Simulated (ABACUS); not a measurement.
# GaSb (F-43m) in ABACUS: a series of runs, part 2 of 2

ABACUS 3.10.1.

**3. Equation of state, BLYP, 26.91 Å³/atom (volume scaled by 0.94)**

Contents of run_abacus.py:

```python
"""ABACUS run from a structure file: ASE reads it, the script writes STRU, KPT and INPUT."""
import re
import subprocess
import spglib
from ase import Atoms
from ase.io import read
from ase.units import Bohr

atoms = read("GaSb.cif")
cell, frac, numbers = spglib.standardize_cell((atoms.cell[:], atoms.get_scaled_positions(), atoms.numbers), to_primitive=True, symprec=1e-4)
atoms = Atoms(numbers=numbers, cell=cell, scaled_positions=frac, pbc=True)  # the primitive cell
atoms = atoms[(-atoms.numbers).argsort(kind="stable")]  # ABACUS lists atoms element by element
pseudo = {'Sb': '51_Sb_15_2.3_2.4_pbe_n_v1.0.upf', 'Ga': '31_Ga_13_1.9_2.4_pbe_n_v1.0.upf'}
orbital = {'Sb': 'Sb_confined-atom_8au_2s2p2d.orb', 'Ga': 'Ga_confined-atom_8au_2s2p2d.orb'}
magmoms = None
kmesh = [7, 7, 7]
params = {
    'suffix': 'GaSb',
    'calculation': 'scf',
    'basis_type': 'lcao',
    'pseudo_dir': './',
    'orbital_dir': './',
    'symmetry': 1,
    'dft_functional': 'GGA_X_B88+GGA_C_LYP',
    'ecutwfc': 100,
    'pseudo_rcut': 10,
    'nspin': 1,
    'nbands': 18,
    'ks_solver': 'genelpa',
    'smearing_method': 'fd',
    'smearing_sigma': 0.00367493,
    'scf_thr': 1e-07,
    'scf_nmax': 100,
    'mixing_type': 'broyden',
    'mixing_beta': 0.7,
    'cal_force': 1,
    'cal_stress': 1,
    'out_mul': 1,
}

symbols = atoms.get_chemical_symbols()
elements = list(dict.fromkeys(symbols))
lines = ["ATOMIC_SPECIES"] + [f"{e} {atoms.get_masses()[symbols.index(e)]:.4f} {pseudo[e]}" for e in elements]
if orbital:
    lines += ["", "NUMERICAL_ORBITAL"] + [orbital[e] for e in elements]
lines += ["", "LATTICE_CONSTANT", f"{1 / Bohr:.10f}", "", "LATTICE_VECTORS"]
lines += [" ".join(f"{x:.10f}" for x in v) for v in atoms.cell]
lines += ["", "ATOMIC_POSITIONS", "Direct"]
for e in elements:
    lines += ["", e, "0.0", str(symbols.count(e))]
    for i, p in enumerate(atoms.get_scaled_positions(wrap=False)):
        if symbols[i] == e:
            mag = "" if magmoms is None else " mag " + " ".join(str(x) for x in (magmoms[i] if isinstance(magmoms[i], list) else [magmoms[i]]))
            lines.append(" ".join(f"{x:.10f}" for x in p) + " 1 1 1" + mag)
open("STRU", "w").write("\n".join(lines) + "\n")
open("KPT", "w").write("K_POINTS\n0\nGamma\n%d %d %d 0 0 0\n" % tuple(kmesh))
open("INPUT", "w").write("INPUT_PARAMETERS\n" + "".join(f"{k:<20s}{v}\n" for k, v in params.items()))

done = subprocess.run(['mpirun', '-np', '4', 'abacus'])
if done.returncode:
    raise SystemExit(done.returncode)
log = open("OUT.GaSb/running_scf.log").read()
print("final energy (eV):", re.findall(r"FINAL_ETOT_IS (\S+)", log))
```

Contents of GaSb.cif:

```cif
data_GaSb
_cell_length_a 5.99310781
_cell_length_b 5.99310781
_cell_length_c 5.99310781
_cell_angle_alpha 90.00000000
_cell_angle_beta 90.00000000
_cell_angle_gamma 90.00000000
_space_group_name_H-M_alt 'F-43m'
_space_group_name_Hall 'F -4 2 3'
_space_group_IT_number 216
loop_
_space_group_symop_operation_xyz
'x,y,z'
'y,-x,-z'
'-x,-y,z'
'-y,x,-z'
'x,-y,-z'
'y,x,z'
'-x,y,-z'
'-y,-x,z'
'z,x,y'
'-z,y,-x'
'z,-x,-y'
'-z,-y,x'
'-z,x,-y'
'z,y,x'
'-z,-x,y'
'z,-y,-x'
'y,z,x'
'-x,-z,y'
'-y,z,-x'
'x,-z,-y'
'-y,-z,x'
'x,z,y'
'y,-z,-x'
'-x,z,-y'
'x,y+1/2,z+1/2'
'y,-x+1/2,-z+1/2'
'-x,-y+1/2,z+1/2'
'-y,x+1/2,-z+1/2'
'x,-y+1/2,-z+1/2'
'y,x+1/2,z+1/2'
'-x,y+1/2,-z+1/2'
'-y,-x+1/2,z+1/2'
'z,x+1/2,y+1/2'
'-z,y+1/2,-x+1/2'
'z,-x+1/2,-y+1/2'
'-z,-y+1/2,x+1/2'
'-z,x+1/2,-y+1/2'
'z,y+1/2,x+1/2'
'-z,-x+1/2,y+1/2'
'z,-y+1/2,-x+1/2'
'y,z+1/2,x+1/2'
'-x,-z+1/2,y+1/2'
'-y,z+1/2,-x+1/2'
'x,-z+1/2,-y+1/2'
'-y,-z+1/2,x+1/2'
'x,z+1/2,y+1/2'
'y,-z+1/2,-x+1/2'
'-x,z+1/2,-y+1/2'
'x+1/2,y,z+1/2'
'y+1/2,-x,-z+1/2'
'-x+1/2,-y,z+1/2'
'-y+1/2,x,-z+1/2'
'x+1/2,-y,-z+1/2'
'y+1/2,x,z+1/2'
'-x+1/2,y,-z+1/2'
'-y+1/2,-x,z+1/2'
'z+1/2,x,y+1/2'
'-z+1/2,y,-x+1/2'
'z+1/2,-x,-y+1/2'
'-z+1/2,-y,x+1/2'
'-z+1/2,x,-y+1/2'
'z+1/2,y,x+1/2'
'-z+1/2,-x,y+1/2'
'z+1/2,-y,-x+1/2'
'y+1/2,z,x+1/2'
'-x+1/2,-z,y+1/2'
'-y+1/2,z,-x+1/2'
'x+1/2,-z,-y+1/2'
'-y+1/2,-z,x+1/2'
'x+1/2,z,y+1/2'
'y+1/2,-z,-x+1/2'
'-x+1/2,z,-y+1/2'
'x+1/2,y+1/2,z'
'y+1/2,-x+1/2,-z'
'-x+1/2,-y+1/2,z'
'-y+1/2,x+1/2,-z'
'x+1/2,-y+1/2,-z'
'y+1/2,x+1/2,z'
'-x+1/2,y+1/2,-z'
'-y+1/2,-x+1/2,z'
'z+1/2,x+1/2,y'
'-z+1/2,y+1/2,-x'
'z+1/2,-x+1/2,-y'
'-z+1/2,-y+1/2,x'
'-z+1/2,x+1/2,-y'
'z+1/2,y+1/2,x'
'-z+1/2,-x+1/2,y'
'z+1/2,-y+1/2,-x'
'y+1/2,z+1/2,x'
'-x+1/2,-z+1/2,y'
'-y+1/2,z+1/2,-x'
'x+1/2,-z+1/2,-y'
'-y+1/2,-z+1/2,x'
'x+1/2,z+1/2,y'
'y+1/2,-z+1/2,-x'
'-x+1/2,z+1/2,-y'
loop_
_atom_site_label
_atom_site_type_symbol
_atom_site_symmetry_multiplicity
_atom_site_Wyckoff_symbol
_atom_site_fract_x
_atom_site_fract_y
_atom_site_fract_z
_atom_site_occupancy
Sb1 Sb 4 c 0.2500000000 0.2500000000 0.2500000000 1
Ga1 Ga 4 a 0.0000000000 0.0000000000 0.0000000000 1
```

Potentials or basis: SPMS ONCV 1.0 PBE, DZP LCAO (the cutoffs set its grid).

The run is started by

```
> OMP_NUM_THREADS=1 python run_abacus.py > log
```

running log:

```text
ABACUS v3.10.1

               Atomic-orbital Based Ab-initio Computation at UStc

 ------------------------------------------------------------------------------------

 READING GENERAL INFORMATION
                           global_out_dir = OUT.GaSb/
                           global_in_card = INPUT
                               pseudo_dir = ./
                              orbital_dir = ./
                                    DSIZE = 4
                                    GSIZE = 1
[... 5 lines left out ...]

 READING ATOM TYPE 1
                               atom label = Sb
                      L=0, number of zeta = 2
                      L=1, number of zeta = 2
                      L=2, number of zeta = 2
             number of atom for this type = 1

 READING ATOM TYPE 2
                               atom label = Ga
                      L=0, number of zeta = 2
                      L=1, number of zeta = 2
                      L=2, number of zeta = 2
             number of atom for this type = 1

                        TOTAL ATOM NUMBER = 2
DIRECT COORDINATES
    atom                   x                   y                   z     mag                  vx                  vy                  vz
taud_Sb1            0.2500000000        0.2500000000        0.2500000000  0.0000        0.0000000000        0.0000000000        0.0000000000
taud_Ga1            0.0000000000        0.0000000000        0.0000000000  0.0000        0.0000000000        0.0000000000        0.0000000000

                          Volume (Bohr^3) = 363.156
                             Volume (A^3) = 53.8141

 Lattice vectors: (Cartesian coordinate: in unit of a_0)
                   +0            +2.99655            +2.99655
             +2.99655                  +0            +2.99655
             +2.99655            +2.99655                  +0
 Reciprocal vectors: (Cartesian coordinate: in unit of 2 pi/a_0)
            -0.166858           +0.166858           +0.166858
            +0.166858           -0.166858           +0.166858
            +0.166858           +0.166858           -0.166858
 The esolver type has been set to : ksdft_lcao

                PAO radial cut off (Bohr) = 10

 Read in pseudopotential file is 51_Sb_15_2.3_2.4_pbe_n_v1.0.upf
                     pseudopotential type = NC
          exchange-correlation functional = PBE
                 nonlocal core correction = 1
                        valence electrons = 15
                                     lmax = 3
                           number of zeta = 3
                     number of projectors = 8
                           L of projector = 0
                           L of projector = 0
                           L of projector = 1
                           L of projector = 1
                           L of projector = 2
                           L of projector = 2
                           L of projector = 3
                           L of projector = 3
 XC functional updated to : GGA_X_B88+GGA_C_LYP
          exchange-correlation functional = GGA_X_B88+GGA_C_LYP
                PAO radial cut off (Bohr) = 10

 Read in pseudopotential file is 31_Ga_13_1.9_2.4_pbe_n_v1.0.upf
                     pseudopotential type = NC
          exchange-correlation functional = PBE
                 nonlocal core correction = 1
                        valence electrons = 13
                                     lmax = 2
[... 163 lines left out ...]

 PARALLEL PW FOR WAVE FUNCTIONS
     PROC   COLUMNS(POT)             PW
        1            128           1931
        2            128           1933
        3            128           1933
        4            127           1930
 --------------- sum -------------------
        4            511           7727

 SET NONLOCAL PSEUDOPOTENTIAL PROJECTORS
 SET NONLOCAL PSEUDOPOTENTIAL PROJECTORS
 max number of nonlocal projetors among all species is 8

 -------------------------------------------
 SELF-CONSISTENT
 -------------------------------------------

 SETUP SEARCHING RADIUS FOR PROGRAM TO SEARCH ADJACENT ATOMS
                  longest orb rcut (Bohr) = 8
   longest nonlocal projector rcut (Bohr) = 2.46
                     search radius (Bohr) = 20.9
              searching radius is (Bohr)) = 20.9
         searching radius unit is (Bohr)) = 1.89
                         PeriodicBoundary = 1
                        Radius(unit:lat0) = 11.1
                                   glayer = [ 5, 5, 5 ]
                             glayer_minus = [ 4, 4, 4 ]

Find the coordinate range of the input atom(unit:lat0).
                                  min_tau = [ -24, -24, -24 ]
                                  max_tau = [ 25.5, 25.5, 25.5 ]
                                BoxNumber = [ 9, 9, 9 ]

 SETUP EXTENDED REAL SPACE GRID FOR GRID INTEGRATION
                          real space grid = [ 54, 54, 54 ]
                 big cell numbers in grid = [ 27, 27, 27 ]
             meshcell numbers in big cell = [ 2, 2, 2 ]
                        extended fft grid = [ 34, 34, 34 ]
                dimension of extened grid = [ 96, 96, 96 ]
                            UnitCellTotal = 125
              Atom number in sub-FFT-grid = 2
    Local orbitals number in sub-FFT-grid = 36
                                ParaV.nnr = 23814
                                 init_chg = atomic

 LCAO ALGORITHM --------------- ION=   1  ELEC=   1--------------------------------

 Density error is 0.0338853695995
----------------------------------------------------------
     Energy           Rydberg                 eV
----------------------------------------------------------
 E_KohnSham     -319.2906551828      -4344.1722286400
 E_Harris       -319.0306366418      -4340.6344948957
 E_Fermi        0.7283194263         9.9092941622
----------------------------------------------------------
[... 69 lines left out ...]
 Density error is 6.14186739322e-08
----------------------------------------------------------
     Energy           Rydberg                 eV
----------------------------------------------------------
 E_KohnSham     -319.2921130259      -4344.1920636128
 E_KS(sigma->0) -319.2921086069      -4344.1920034883
 E_Harris       -319.2921137767      -4344.1920738279
 E_band         -14.7337135343       -200.4624567660
 E_one_elec     -141.6304519006      -1926.9811561628
 E_Hartree      89.1116348959        1212.4259926796
 E_xc           -79.6537740379       -1083.7451941199
 E_Ewald        -187.1195131452      -2545.8915857608
 E_entropy(-TS) -0.0000088381        -0.0001202489
 E_descf        0.0000000000         0.0000000000
 E_exx          0.0000000000         0.0000000000
 E_Fermi        0.7500831327         10.2054045785
----------------------------------------------------------

 charge density convergence is achieved
 final etot is -4344.1920636 eV
 EFERMI = 10.205404579 eV

 STATE ENERGY(eV) AND OCCUPATIONS    NSPIN == 1
 1/20 kpoint (Cartesian) = 0.0000 0.0000 0.0000 (1540 pws)
       1       -18.8175     0.00583090
       2       -18.8175     0.00583090
       3       -18.8175     0.00583090
       4       -18.7842     0.00583090
       5       -18.7842     0.00583090
       6       -5.13646     0.00583090
[... 98 lines left out ...]
       5       -18.7827       0.139942
       6       -5.16213       0.139942
[... 10 lines left out ...]
      17        14.9407    1.03637e-42
      18        15.1863    7.62228e-45

[... levels at 14 further k points ...]

 correction force for each atom along direction 1 is -0.00951936
 correction force for each atom along direction 2 is -0.00180211
 correction force for each atom along direction 3 is -0.00217043
------------------------------------------------------------------------------------------
 TOTAL-FORCE (eV/Angstrom)
------------------------------------------------------------------------------------------
                       Sb1         0.0000000000         0.0000000000         0.0000000000
                       Ga1         0.0000000000         0.0000000000         0.0000000000
------------------------------------------------------------------------------------------

----------------------------------------------------------------
 TOTAL-STRESS (KBAR)
----------------------------------------------------------------
       106.8242871776         0.0000000000         0.0000000000
         0.0000000000       106.8242871776        -0.0000000000
         0.0000000000        -0.0000000000       106.8242871776
----------------------------------------------------------------
 TOTAL-PRESSURE: 106.824287 KBAR

 --------------------------------------------
 !FINAL_ETOT_IS -4344.1920636127724720 eV
 --------------------------------------------
```

Hardware: 4 MPI ranks of AMD EPYC 7R13 (Zen 3), shared host.

Results:

* Free energy: -4344.1921 eV
* Pressure: 10.7 GPa
* Band gap on the k mesh: 0.38 eV, direct
* Mulliken charges: Sb +0.10; Ga -0.10 e

Caveat: the atomic orbitals were generated for these runs and aren't a published set; Mulliken charges move with the basis; the potentials were made for another functional, which shifts forces and pressure; spin-orbit coupling is left out, which moves the levels of the heavy elements; an odd mesh through Γ misses points on the zone boundary, where band edges often lie; the basis of atomic orbitals isn't converged, which shifts pressures, moduli and gaps.

**4. Equation of state, BLYP, 28.05 Å³/atom (volume scaled by 0.98)**

run_abacus.py is that of step 3.

GaSb.cif: that of step 3 with these lines changed.

```diff
@@ -1,5 +1,5 @@
 data_GaSb
-_cell_length_a 5.99310781
-_cell_length_b 5.99310781
-_cell_length_c 5.99310781
+_cell_length_a 6.07693836
+_cell_length_b 6.07693836
+_cell_length_c 6.07693836
 _cell_angle_alpha 90.00000000
```

The run is started by

```
> OMP_NUM_THREADS=1 python run_abacus.py > log
```

4 MPI ranks of AMD EPYC 7R13 (Zen 3), shared host.

Results (log left out):

```
Free energy            : -4344.3211 eV
Pressure               : 7.5 GPa
Band gap on the k mesh : none (metal or under the smearing width)
Mulliken charges       : Sb +0.09; Ga -0.09 e
```

Caveat: the atomic orbitals were generated for these runs and aren't a published set; Mulliken charges move with the basis; the potentials were made for another functional, which shifts forces and pressure; the basis of atomic orbitals isn't converged, which shifts pressures, moduli and gaps.

**5. Equation of state, BLYP, 29.20 Å³/atom (volume scaled by 1.02)**

run_abacus.py is that of step 4.

GaSb.cif: that of step 4 with these lines changed.

```diff
@@ -1,5 +1,5 @@
 data_GaSb
-_cell_length_a 6.07693836
-_cell_length_b 6.07693836
-_cell_length_c 6.07693836
+_cell_length_a 6.15851774
+_cell_length_b 6.15851774
+_cell_length_c 6.15851774
 _cell_angle_alpha 90.00000000
```

The run is started by

```
> OMP_NUM_THREADS=1 python run_abacus.py > log
```

4 MPI ranks of AMD EPYC 7R13 (Zen 3), shared host.

The run converged. Its results:

- Free energy: -4344.4096 eV
- Pressure: 4.9 GPa
- Band gap on the k mesh: none (metal or under the smearing width)
- Mulliken charges: Sb +0.09; Ga -0.09 e

Caveat: the atomic orbitals were generated for these runs and aren't a published set; Mulliken charges move with the basis; the potentials were made for another functional, which shifts forces and pressure; the basis of atomic orbitals isn't converged, which shifts pressures, moduli and gaps.

**6. Equation of state, BLYP, 30.34 Å³/atom (volume scaled by 1.06)**

run_abacus.py is that of step 5.

GaSb.cif: that of step 5 with these lines changed.

```diff
@@ -1,5 +1,5 @@
 data_GaSb
-_cell_length_a 6.15851774
-_cell_length_b 6.15851774
-_cell_length_c 6.15851774
+_cell_length_a 6.23799125
+_cell_length_b 6.23799125
+_cell_length_c 6.23799125
 _cell_angle_alpha 90.00000000
```

Potentials or basis: SPMS ONCV 1.0 PBE, DZP LCAO (the cutoffs set its grid).

The run is started by

```
> OMP_NUM_THREADS=1 python run_abacus.py > log
```

Hardware: 4 MPI ranks of AMD EPYC 7R13 (Zen 3), shared host.

The run converged. Its results:

```yaml
Free_energy: -4344.4647 eV
Pressure: 2.8 GPa
Band_gap_on_the_k_mesh: none (metal or under the smearing width)
Mulliken_charges: Sb +0.08; Ga -0.08 e
```

Caveat: the atomic orbitals were generated for these runs and aren't a published set; Mulliken charges move with the basis; the potentials were made for another functional, which shifts forces and pressure; the basis of atomic orbitals isn't converged, which shifts pressures, moduli and gaps.

**7. Equation of state, BLYP**

No new run: the results of the series are fitted here.

Results:

```
Equilibrium volume : 32.30 Å³/atom (rough: see the caveat)
Bulk modulus       : 40 GPa (rough)
```

Energy against volume, from the lowest point:
| volume (Å³/atom) | energy (meV/atom) |
| --- | --- |
| 26.907 | 136.29 |
| 28.052 | 71.79 |
| 29.197 | 27.54 |
| 30.342 | 0.00 |

Caveat: the atomic orbitals were generated for these runs and aren't a published set; the minimum lies near or beyond the end of the volumes run; the potentials were made for another functional, which shifts forces and pressure; the basis of atomic orbitals isn't converged, which shifts pressures, moduli and gaps.
